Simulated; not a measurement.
## CaAl₂SiO₆: field gradients at two levels of theory

Cell: a computed structure from the Materials Project (it need not be an observed phase), taken as it stands.

Space group P2/c (No. 13); a = 5.3343, b = 8.7513, c = 9.6969 Å, β = 105.37°.

```
site  Wyckoff  site symmetry       x       y       z
 Ca1       2e              2  0.0000  0.9367  0.7500
 Ca2       2f              2  0.5000  0.4420  0.2500
 Al5       4g              1  0.1761  0.6537  0.9663
 Al9       2e              2  0.0000  0.3472  0.7500
Al10       2f              2  0.5000  0.8392  0.2500
  Si       4g              1  0.6737  0.1521  0.4578
 O17       4g              1  0.7626  0.1576  0.6358
 O18       4g              1  0.6943  0.9873  0.3822
 O19       4g              1  0.3822  0.2248  0.3958
 O20       4g              1  0.2676  0.6771  0.1541
 O21       4g              1  0.1959  0.4803  0.8831
 O22       4g              1  0.8675  0.7369  0.8944
```

One atom of each set is listed.

First run. Computed with an electronic-structure code: DFT, PBE, plane waves and PAW, scalar-relativistic, 420 eV cutoff, Γ-centred 4×3×3 k-points, Fermi–Dirac smearing 0.02 eV.

```csv
site,V_zz (10²¹ V/m²),η
Ca1,3.15,0.12
Ca2,4.07,0.20
Al5,-2.70,0.43
Al9,1.57,0.54
Al10,1.18,0.21
Si,-1.56,0.56
O17,5.64,0.55
O18,7.22,0.20
O19,5.86,0.26
O20,-3.94,0.17
O21,4.29,0.40
O22,5.71,0.32
```

Second run. The same atoms and settings, except that the functional is r2SCAN and the cutoff is 500 eV.

(1) Given the first result, estimate the second.

Answers

(1) 

```json
{"site": "Ca1", "V_zz": "3.25", "η": "0.10", "change of V_zz": "+0.10"}
{"site": "Ca2", "V_zz": "4.19", "η": "0.20", "change of V_zz": "+0.12"}
{"site": "Al5", "V_zz": "-2.68", "η": "0.44", "change of V_zz": "+0.02"}
{"site": "Al9", "V_zz": "1.55", "η": "0.51", "change of V_zz": "-0.02"}
{"site": "Al10", "V_zz": "1.18", "η": "0.19", "change of V_zz": "0.00"}
{"site": "Si", "V_zz": "-1.58", "η": "0.55", "change of V_zz": "-0.02"}
{"site": "O17", "V_zz": "5.66", "η": "0.55", "change of V_zz": "+0.02"}
{"site": "O18", "V_zz": "7.22", "η": "0.19", "change of V_zz": "0.00"}
{"site": "O19", "V_zz": "5.81", "η": "0.29", "change of V_zz": "-0.05"}
{"site": "O20", "V_zz": "-3.95", "η": "0.15", "change of V_zz": "-0.01"}
{"site": "O21", "V_zz": "4.20", "η": "0.37", "change of V_zz": "-0.09"}
{"site": "O22", "V_zz": "5.71", "η": "0.35", "change of V_zz": "0.00"}
```

The largest change of V_zz is on Ca2, from 4.07 to 4.19. In per cent, |V_zz| changes by +3 on Ca, -1 to 0 on Al, +1 on Si, -2 to 0 on O (all sites that start above 0.5).

For the second run: At this cell the r2SCAN pressure is -6 GPa, so with r2SCAN the cell would shrink if it were relaxed. The entry's cell may itself be off. The largest force is 0.4 eV/Å, so the atoms aren't at the calculated equilibrium and relaxing them would move these values. With these PAW files V_zz is typically within 2 to 3 % of all-electron values, but misses above 10 % occur on Al.

Timing: of two timed runs behind this (inputs of 40 atoms), the shorter took 2 min of wall time and the longer 3.5 min, on one thread of Arm Neoverse V2. Launch command: `dft run input.yaml --threads 1 --pin off --max-ram 3072MiB --backend cpu --events-out ev --progress --plain --runs-dir out`. The hosts were shared, and the program was a development build.
